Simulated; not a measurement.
The system is YSb.

```
Sb Y
1.0
     0.00000    3.09500    3.09500
     3.09500    0.00000    3.09500
     3.09500    3.09500    0.00000
Sb Y
1 1
Direct
  0.00000 0.00000 0.00000
  0.50000 0.50000 0.50000
```

Program: an electronic-structure code. Alike in all runs: task band structure; potentials or basis built-in PAW; cell as given; smearing fermi-dirac 0.05 eV.

**Question.** Order these runs on this cell by their pressure, lowest first.
A. level BLYP; spin off; k mesh 8 × 8 × 8; cutoff (eV) 420
B. level r2SCAN; spin off; k mesh 8 × 8 × 8; cutoff (eV) 500
C. level PBEsol; spin SOC, no magnetisation; k mesh 6 × 6 × 6; cutoff (eV) 420
D. level LDA; spin SOC, no magnetisation; k mesh 6 × 6 × 6; cutoff (eV) 420

**Answer.** D (-4.0 GPa), C (-2.2 GPa), B (0.6 GPa), A (3.5 GPa).

Caveats: the PAW data sets come from PBE, with cores solved anew for the run's functional, which leaves a small shift of forces and pressure.

Runs at the PBE level aren't shown here.

Timing: 4 timed runs behind this (inputs of 2 atoms) needed 2 to 29 s of wall time each, on 2 threads of Arm Neoverse V2. The hosts were shared, so the times are rough. The program was a development build.
